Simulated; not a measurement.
**HfN: the effect of functional**

The system is HfN.

```
Hf N
1.0
     3.13391    0.00000    0.00000
    -1.56695    2.71404    0.00000
     0.00000    0.00000    5.41677
Hf N
2 2
Direct
  0.33333 0.66667 0.25000
  0.66667 0.33333 0.75000
  0.00000 0.00000 0.50000
  0.00000 0.00000 0.00000
```

The cell comes from a database or a generator and needn't be the stable form of this composition.

Alike in all runs:

```yaml
Program: an electronic-structure code
Task: band structure
Potentials_or_basis: all-electron LAPW, scalar-relativistic
Basis_error_allowed: 0.002 eV/atom
k_mesh: 10 × 10 × 5
Occupations: fermi-dirac, width 0.05 eV
Spin: no spin polarisation
```

**Question.** One run gave: pressure 2.2 GPa. Which functional did it use?
A. LDA
B. PBEsol
C. r2SCAN

**Answer.** C.

```csv
functional,cutoff,pressure (GPa)
PBEsol,315 eV (chosen from the basis error),-2.4
LDA,315 eV (chosen from the basis error),-8.8
r2SCAN,316 eV (chosen from the basis error),2.2
```

Wall times with 4 atoms in the input: LDA band structure, 27 s; PBEsol band structure, 27 s; r2SCAN band structure, 32 s. They ran on 2 threads of Arm Neoverse V1. The times give a sense of scale, and aren't a controlled comparison. The hosts were shared, and the program was a development build.
